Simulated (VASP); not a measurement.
Runs of VASP 6.6.1 on KCaF3. Symmetry: R3m, No. 160, trigonal system. The conventional cell has a = 6.338 Å, b = 6.338 Å, c = 7.763 Å, α = 90.00°, β = 90.00°, γ = 120.00°. Around K (site symmetry 3m) lie 12 F at 3.12 to 3.22 Å. Ca (site symmetry 3m) is surrounded by 6 F at 2.21 to 2.28 Å. F (site symmetry m) is surrounded by 2 Ca at 2.21 to 2.28 Å. The cell comes from a database or a generator and needn't be the stable form of this composition.

| cell | gap on the mesh (eV) | pressure (GPa) | largest force (eV/Å) |
| --- | --- | --- | --- |
| all F atoms moved +0.062 Å, as atom 3 along Cartesian [1 1 1] | 5.82 | (a) | 0.42 |
| all F atoms moved -0.100 Å, as atom 3 along Cartesian [1 1 1] | 5.79 | (b) | 0.67 |
| all F atoms moved +0.025 Å, as atom 3 along Cartesian [1 1 1] | 5.79 | -5.1 | 0.17 |
| all F atoms moved -0.050 Å, as atom 3 along Cartesian [1 1 1] | 5.82 | -5.1 | 0.34 |

Alike in all rows: task single point; level LDA; potentials or basis VASP PAW LDA potentials, release 64 (K_sv, Ca_sv, F); no spin polarisation; k mesh 6 × 6 × 6; cutoff (eV) 520; smearing gaussian 0.05 eV.

Question: Fill in the values left out.

Answer: (a) -5.0; (b) -4.9.

A k mesh can miss the band edges.

Run times: 4 timed runs behind this (LDA single point; inputs of 5 atoms) took 49 s to 2.6 min of wall time each, on one MPI rank of Intel Xeon Platinum 8259CL (Skylake/Cascade Lake). Launch command: `mpirun -np 1 vasp_std > vasp.out`. The hosts were shared with other jobs, which can slow a run.
